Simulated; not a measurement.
## Li8CeO6: Quadrupolar parameters

The cell is a Materials Project structure (computed, not necessarily an observed phase), taken as it stands.

```cif
data_structure
_symmetry_space_group_name_H-M 'P 1'
_symmetry_Int_Tables_number 1
_cell_length_a 6.2369
_cell_length_b 6.2369
_cell_length_c 6.2369
_cell_angle_alpha 53.015
_cell_angle_beta 53.015
_cell_angle_gamma 53.015
_cell_volume 143.47
loop_
_atom_site_label
_atom_site_type_symbol
_atom_site_fract_x
_atom_site_fract_y
_atom_site_fract_z
_atom_site_occupancy
Li1 Li 0.64513 0.64513 0.64513 1
Li2 Li 0.77266 0.10367 0.49619 1
Li3 Li 0.10367 0.49619 0.77266 1
Li4 Li 0.49619 0.77266 0.10367 1
Li5 Li 0.22734 0.89633 0.50381 1
Li6 Li 0.89633 0.50381 0.22734 1
Li7 Li 0.35487 0.35487 0.35487 1
Li8 Li 0.50381 0.22734 0.89633 1
Ce9 Ce 0.00000 0.00000 0.00000 1
O10 O 0.39834 0.10108 0.75807 1
O11 O 0.24193 0.60166 0.89892 1
O12 O 0.60166 0.89892 0.24193 1
O13 O 0.10108 0.75807 0.39834 1
O14 O 0.75807 0.39834 0.10108 1
O15 O 0.89892 0.24193 0.60166 1
```

Sites (sets of like atoms) are named by element and the number of their first atom in this list.

Computed with an electronic-structure code: DFT, PBE, plane waves and PAW, scalar-relativistic, 420 eV cutoff, Γ-centred 4×4×4 k-points, Fermi–Dirac smearing 0.02 eV.

Conventions: |V_zz| ≥ |V_yy| ≥ |V_xx|, η = (V_xx − V_yy)/V_zz, C_Q = eQV_zz/h. ν_Q = 3|C_Q|/[2I(2I − 1)].

6Li: I = 1, Q = -0.8080 mb; ¹⁷O: I = 5/2, Q = -25.58 mb. Q values from Pyykkö, Mol. Phys. 116, 1328 (2018).

Question: Give the quadrupolar parameters of the distinct sites.

Answer: 

```
site  atoms (order as listed)                          first shell  C_Q (MHz)     η  ν_Q (MHz)
 Li1                     1, 7    3 O at 2.10 Å; also 3 O at 2.61 Å     -0.001  0.00      0.002
 Li2         2, 3, 4, 5, 6, 8                   4 O at 1.88–2.02 Å      0.002  0.59      0.003
   O   10, 11, 12, 13, 14, 15  5 Li at 1.88–2.10 Å, 1 Ce at 2.25 Å       1.01  0.32      0.152
```

An axis of threefold or higher order runs through Li1, so V_zz lies along it and η is zero. At Li2 V_zz points along its shortest bond, to O (within 9°).

Ce has no stable isotope with a ground-state quadrupole moment in the table, so these sites are left out.

Without spin–orbit coupling the gradients at and beside Ce can be off by some per cent, at some sites by more. With these PAW files V_zz is typically within 2 to 3 % of all-electron values, but misses above 10 % occur on Li.

Cost: the run behind this (15 atoms in its input) needed 10 s (wall time) on one thread of Arm Neoverse V2. Command: `dft run input.yaml --threads 1 --pin off --max-ram 2560MiB --backend cpu --events-out ev --progress --plain --runs-dir out`. The host was shared with other jobs. The program was a development build.
